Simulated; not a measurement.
# GaP (P6_3mc): settings compared, part 2 of 2

Earlier steps stand in the parts before.

**3. Single point, SVWN5, 19.02 Å³/atom (volume scaled by 0.94)**

Input file input.yaml:

```yaml
crystal:
  lattice:
    - [3.7632944529, 0.0, 0.0]
    - [-1.8816472265, 3.2591085982, 0.0]
    - [0.0, 0.0, 6.2036529297]
  atoms:
    - { symbol: Ga, position: [0.3333333333, 0.6666666667, 5.449e-05] }
    - { symbol: Ga, position: [0.6666666667, 0.3333333333, 0.50005449] }
    - { symbol: P, position: [0.3333333333, 0.6666666667, 0.37394551] }
    - { symbol: P, position: [0.6666666667, 0.3333333333, 0.87394551] }
hamiltonian:
  xc: { exchange: slater, correlation: vwn5 }
  pseudopotentials: { kind: paw }
kpoints:
  mp_grid: { grid: [8, 8, 4] }
scf:
  occupations: { method: fermi_dirac, width: 0.05 }
output:
  forces: true
  stress: true
  eigenvalues: true
  write_density: true
  write_potential: true
  elf: true
  volumetric_format: npy
```

Potentials or basis: built-in PAW.

Command:

```
dft run input.yaml --threads 2 --pin off --max-ram 5120MiB --backend cpu --events-out ev --progress --plain --runs-dir out
```

Wall time 1 s (2 threads of AMD EPYC 9B45 (Zen 5), shared host); peak memory 0.37 GiB.

Results (log left out):

- Free energy: -8868.4646 eV
- Pressure: 2.7 GPa
- Largest force: 0.014 eV/Å
- Band gap on the k mesh: 1.29 eV, indirect (least direct gap 1.36 eV)

Caveat: the PAW data sets come from PBE, with cores solved anew for the run's functional, which leaves a small shift of forces and pressure.

**4. Single point, SVWN5, 19.43 Å³/atom (volume scaled by 0.96)**

input.yaml: that of step 3 with these lines changed.

```diff
@@ -2,5 +2,5 @@
   lattice:
-    - [3.7632944529, 0.0, 0.0]
-    - [-1.8816472265, 3.2591085982, 0.0]
-    - [0.0, 0.0, 6.2036529297]
+    - [3.7897973998, 0.0, 0.0]
+    - [-1.8948986999, 3.2820608234, 0.0]
+    - [0.0, 0.0, 6.2473420659]
   atoms:
@@ -21,5 +21 @@
   eigenvalues: true
-  write_density: true
-  write_potential: true
-  elf: true
-  volumetric_format: npy
```

Command:

```
dft run input.yaml --threads 2 --pin off --max-ram 5120MiB --backend cpu --events-out ev --progress --plain --runs-dir out
```

It took 0.81 s on 2 threads of AMD EPYC 9B45 (Zen 5), shared host; peak memory 0.37 GiB.

It converged, with:

- Free energy: -8868.4812 eV
- Pressure: 0.6 GPa
- Largest force: 0.006 eV/Å
- Band gap on the k mesh: 1.30 eV, direct

Caveat: the PAW data sets come from PBE, with cores solved anew for the run's functional, which leaves a small shift of forces and pressure.

**5. Single point, SVWN5, 19.83 Å³/atom (volume scaled by 0.98)**

input.yaml: that of step 4 with these lines changed.

```diff
@@ -2,5 +2,5 @@
   lattice:
-    - [3.7897973998, 0.0, 0.0]
-    - [-1.8948986999, 3.2820608234, 0.0]
-    - [0.0, 0.0, 6.2473420659]
+    - [3.8159347595, 0.0, 0.0]
+    - [-1.9079673797, 3.3046964409, 0.0]
+    - [0.0, 0.0, 6.2904285451]
   atoms:
```

Command:

```
dft run input.yaml --threads 2 --pin off --max-ram 5120MiB --backend cpu --events-out ev --progress --plain --runs-dir out
```

It took 0.81 s on 2 threads of AMD EPYC 9B45 (Zen 5), shared host; peak memory 0.37 GiB.

The run converged. Its results:

```
Free energy            : -8868.4781 eV
Pressure               : -1.2 GPa
Band gap on the k mesh : 1.25 eV, direct
```

Caveat: the PAW data sets come from PBE, with cores solved anew for the run's functional, which leaves a small shift of forces and pressure.

**6. Single point, SVWN5, 20.24 Å³/atom**

input.yaml: that of step 5 with these lines changed.

```diff
@@ -2,5 +2,5 @@
   lattice:
-    - [3.8159347595, 0.0, 0.0]
-    - [-1.9079673797, 3.3046964409, 0.0]
-    - [0.0, 0.0, 6.2904285451]
+    - [3.8417188846, 0.0, 0.0]
+    - [-1.9208594423, 3.3270261483, 0.0]
+    - [0.0, 0.0, 6.33293273]
   atoms:
@@ -21 +21,5 @@
   eigenvalues: true
+  write_density: true
+  write_potential: true
+  elf: true
+  volumetric_format: npy
```

Potentials or basis: built-in PAW.

Command:

```
dft run input.yaml --threads 2 --pin off --max-ram 5120MiB --backend cpu --events-out ev --progress --plain --runs-dir out
```

Wall time 1.1 s (2 threads of AMD EPYC 9B45 (Zen 5), shared host); peak memory 0.36 GiB.

The run converged. Its results:

* Free energy: -8868.4576 eV
* Pressure: -2.8 GPa
* Largest force: 0.008 eV/Å
* Band gap on the k mesh: 1.20 eV, direct

Caveat: the PAW data sets come from PBE, with cores solved anew for the run's functional, which leaves a small shift of forces and pressure.

**7. Single point, SVWN5, 20.64 Å³/atom (volume scaled by 1.02)**

input.yaml: that of step 6 with these lines changed.

```diff
@@ -2,5 +2,5 @@
   lattice:
-    - [3.8417188846, 0.0, 0.0]
-    - [-1.9208594423, 3.3270261483, 0.0]
-    - [0.0, 0.0, 6.33293273]
+    - [3.867161473, 0.0, 0.0]
+    - [-1.9335807365, 3.3490600762, 0.0]
+    - [0.0, 0.0, 6.3748739041]
   atoms:
@@ -21,5 +21 @@
   eigenvalues: true
-  write_density: true
-  write_potential: true
-  elf: true
-  volumetric_format: npy
```

Command:

```
dft run input.yaml --threads 2 --pin off --max-ram 5120MiB --backend cpu --events-out ev --progress --plain --runs-dir out
```

Wall time 0.81 s (2 threads of AMD EPYC 9B45 (Zen 5), shared host); peak memory 0.37 GiB.

Results (log left out):

```yaml
Free_energy: -8868.4215 eV
Pressure: -4.3 GPa
Largest_force: 0.015 eV/Å
Band_gap_on_the_k_mesh: 1.15 eV, direct
```

Caveat: the PAW data sets come from PBE, with cores solved anew for the run's functional, which leaves a small shift of forces and pressure.

**8. Single point, SVWN5, 21.05 Å³/atom (volume scaled by 1.04)**

input.yaml: that of step 7 with these lines changed.

```diff
@@ -2,5 +2,5 @@
   lattice:
-    - [3.867161473, 0.0, 0.0]
-    - [-1.9335807365, 3.3490600762, 0.0]
-    - [0.0, 0.0, 6.3748739041]
+    - [3.8922736148, 0.0, 0.0]
+    - [-1.9461368074, 3.3708078289, 0.0]
+    - [0.0, 0.0, 6.4162703492]
   atoms:
@@ -21 +21,5 @@
   eigenvalues: true
+  write_density: true
+  write_potential: true
+  elf: true
+  volumetric_format: npy
```

Command:

```
dft run input.yaml --threads 2 --pin off --max-ram 5120MiB --backend cpu --events-out ev --progress --plain --runs-dir out
```

Wall time 1 s (2 threads of AMD EPYC 9B45 (Zen 5), shared host); peak memory 0.38 GiB.

Results (log left out):

* Free energy: -8868.3715 eV
* Pressure: -5.6 GPa
* Largest force: 0.020 eV/Å
* Band gap on the k mesh: 1.10 eV, direct

Caveat: the PAW data sets come from PBE, with cores solved anew for the run's functional, which leaves a small shift of forces and pressure.

**9. Single point, SVWN5, 21.45 Å³/atom (volume scaled by 1.06)**

input.yaml: that of step 8 with these lines changed.

```diff
@@ -2,5 +2,5 @@
   lattice:
-    - [3.8922736148, 0.0, 0.0]
-    - [-1.9461368074, 3.3708078289, 0.0]
-    - [0.0, 0.0, 6.4162703492]
+    - [3.9170658349, 0.0, 0.0]
+    - [-1.9585329174, 3.3922785213, 0.0]
+    - [0.0, 0.0, 6.457139415]
   atoms:
```

Potentials or basis: built-in PAW.

Command:

```
dft run input.yaml --threads 2 --pin off --max-ram 5120MiB --backend cpu --events-out ev --progress --plain --runs-dir out
```

Wall time 1.1 s (2 threads of AMD EPYC 9B45 (Zen 5), shared host); peak memory 0.38 GiB.

Results (log left out):

| Item | Value |
| --- | --- |
| Free energy | -8868.3090 eV |
| Pressure | -6.7 GPa |
| Largest force | 0.026 eV/Å |
| Band gap on the k mesh | 1.05 eV, direct |

Caveat: the PAW data sets come from PBE, with cores solved anew for the run's functional, which leaves a small shift of forces and pressure.

**10. Equation of state, SVWN5**

Potentials or basis: built-in PAW.

This step only gathers the single runs of the series.

Results:

| Property | Result |
| --- | --- |
| Equilibrium volume | 19.56 Å³/atom |
| Bulk modulus at fixed shape and positions | 90 GPa |
| Pressure derivative of the bulk modulus | 4.5 |

Energy against volume, from the lowest point:
| volume (Å³/atom) | energy (meV/atom) |
| --- | --- |
| 19.022 | 4.14 |
| 19.427 | 0.00 |
| 19.831 | 0.76 |
| 20.236 | 5.88 |
| 20.641 | 14.91 |
| 21.046 | 27.41 |
| 21.450 | 43.03 |

Caveat: the cell was scaled at fixed shape and fractional positions, which overstates the stiffness of a crystal with free parameters, most of all of layers and chains.

**11. Band structure, PBE**

Input file input.yaml:

```yaml
crystal:
  lattice:
    - [3.8417188846, 0.0, 0.0]
    - [-1.9208594423, 3.3270261483, 0.0]
    - [0.0, 0.0, 6.33293273]
  atoms:
    - { symbol: Ga, position: [0.3333333333, 0.6666666667, 5.449e-05] }
    - { symbol: Ga, position: [0.6666666667, 0.3333333333, 0.50005449] }
    - { symbol: P, position: [0.3333333333, 0.6666666667, 0.37394551] }
    - { symbol: P, position: [0.6666666667, 0.3333333333, 0.87394551] }
hamiltonian:
  xc: pbe
  pseudopotentials: { kind: nc }
kpoints:
  mp_grid: { grid: [8, 8, 4] }
  band_path:
    path:
      - [[0.0, 0.0, 0.0], [0.5, 0.0, 0.0], [0.3333333333, 0.3333333333, 0.0], [0.0, 0.0, 0.0], [0.0, 0.0, 0.5], [0.5, 0.0, 0.5], [0.3333333333, 0.3333333333, 0.5], [0.0, 0.0, 0.5]]
      - [[0.5, 0.0, 0.5], [0.5, 0.0, 0.0]]
      - [[0.3333333333, 0.3333333333, 0.0], [0.3333333333, 0.3333333333, 0.5]]
    npoints: 14
scf:
  occupations: { method: fermi_dirac, width: 0.05 }
  n_extra_bands: 10
output:
  forces: true
  stress: true
  eigenvalues: true
  fatbands: false
```

Potentials or basis: NC.

Command:

```
dft run input.yaml --threads 2 --pin off --max-ram 5120MiB --backend cpu --events-out ev --progress --plain --runs-dir out
```

It took 8.2 s on 2 threads of AMD EPYC 9B45 (Zen 5), shared host; peak memory 0.85 GiB.

Results (log left out):

```yaml
Free_energy: -4540.3883 eV
Pressure: 2.6 GPa
Largest_force: 0.003 eV/Å
Band_gap_on_the_k_mesh: 1.36 eV, direct
Band_gap_along_the_path: 1.36 eV, direct
```

Forces in eV/Å, atoms in the order of the input:
```
Ga   0.000  0.000  0.003
Ga   0.000  0.000  0.003
P    0.000  0.000 -0.003
P    0.000  0.000 -0.003
```

Levels at the corners of the path, in eV from the valence-band top:
```
point  band 16  band 17  band 18  band 19  band 20  band 21
    Γ    -0.18     0.00     0.00     1.36     1.83     3.65
    M    -2.75    -2.47    -1.21     1.53     2.87     3.80
    K    -3.12    -3.12    -2.87     2.22     4.97     4.97
    Γ    -0.18     0.00     0.00     1.36     1.83     3.65
    A    -0.70    -0.70    -0.70     2.14     2.14     4.42
    L    -2.18    -2.10    -2.10     1.69     1.69     3.04
    H    -3.96    -1.74    -1.74     2.47     2.47     4.82
    A    -0.70    -0.70    -0.70     2.14     2.14     4.42
    L    -2.18    -2.10    -2.10     1.69     1.69     3.04
    M    -2.75    -2.47    -1.21     1.53     2.87     3.80
    K    -3.12    -3.12    -2.87     2.22     4.97     4.97
    H    -3.96    -1.74    -1.74     2.47     2.47     4.82
```

**12. Overview**

| task | level | potentials or basis | k mesh | cutoff (eV) | smearing | points for each segment of the path | gap on the mesh (eV) |
| --- | --- | --- | --- | --- | --- | --- | --- |
| phonons | r2SCAN | built-in PAW | 7 × 7 × 4 | 500 | fixed | - | 1.74 |
| equation of state | SVWN5 | built-in PAW | 8 × 8 × 4 | 420 | fermi-dirac 0.05 eV | - | - |
| band structure | PBE | NC | 8 × 8 × 4 | 1088 | fermi-dirac 0.05 eV | 14 | 1.36 |

Alike in all rows: no spin polarisation; cell as given.

Caveats: odd divisions of the mesh miss points on the zone boundary, where band edges often lie, so the gap on the mesh can be too wide (some runs); the PAW data sets come from PBE, with cores solved anew for the run's functional, which leaves a small shift of forces and pressure (some runs); the cell was scaled at fixed shape and fractional positions, which overstates the stiffness of a crystal with free parameters, most of all of layers and chains (some runs).

Total energies depend on the potentials used, so only differences within one code and one set of settings carry meaning.
